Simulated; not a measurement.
Mg2Ge:

```
Ge Mg
1.0
     0.00000    3.18900    3.18900
     3.18900    0.00000    3.18900
     3.18900    3.18900    0.00000
Ge Mg
1 2
Direct
  0.00000 0.00000 0.00000
  0.75000 0.75000 0.75000
  0.25000 0.25000 0.25000
```

| Item | Value |
| --- | --- |
| Program | unnamed code |
| Task | relaxation of cell and atoms |
| Functional | RPBE |
| Dispersion | D3(BJ) |
| Potentials or basis | built-in PAW |
| Cutoff | 420 eV (not typed: the program's choice for these potentials) |
| k mesh | 7 × 7 × 7 |
| Occupations | fermi-dirac, width 0.05 eV |
| Spin | no spin polarisation |

At the start: volume 21.62 Å³/atom.

Task: How do energy, volume and symmetry change on relaxing?

Result: It ends after 5 steps and the volume is 18.00 Å³/atom (-16.7 %); space group Fm-3m (No. 225, to 0.05 Å).

The path:
```tsv
step	energy change (eV)	largest force (eV/Å)	volume (Å³)
1	0.0000	0.0000	64.86
2	-0.4034	0.0000	55.83
3	-0.4174	0.0000	53.41
4	-0.4190	0.0000	54.01
5	-0.4179	0.0000	54.01
```

Final structure:
```yaml
crystal:
  lattice:
    - [0.00000, 3.00017, 3.00017]
    - [3.00017, 0.00000, 3.00017]
    - [3.00017, 3.00017, 0.00000]
  atoms:
    - { symbol: Ge, position: [0.00000, 0.00000, 0.00000] }
    - { symbol: Mg, position: [0.75000, 0.75000, 0.75000] }
    - { symbol: Mg, position: [0.25000, 0.25000, 0.25000] }
```

Caveat: the volume moved by over 15 %; the plane-wave basis is chosen anew once the cell has moved, so the energies of steps on either side of that aren't comparable; the volume moved by -17 % from the deposited cell, more than functionals usually miss; the PAW data sets come from PBE, with cores solved anew for the run's functional, which leaves a small shift of forces and pressure.

Time and hardware: a run of the RPBE+D3(BJ) cell relaxation behind this (3 atoms in its input) needed 5.9 s (wall time) on one thread of Intel Xeon at 2.3 GHz, with a peak memory of 0.37 GiB. The command was `dft run input.yaml --threads 1 --pin off --max-ram 3584MiB --backend cpu --events-out ev --progress --plain --runs-dir out`. The host was shared, so the time is rough. The program was a development build.
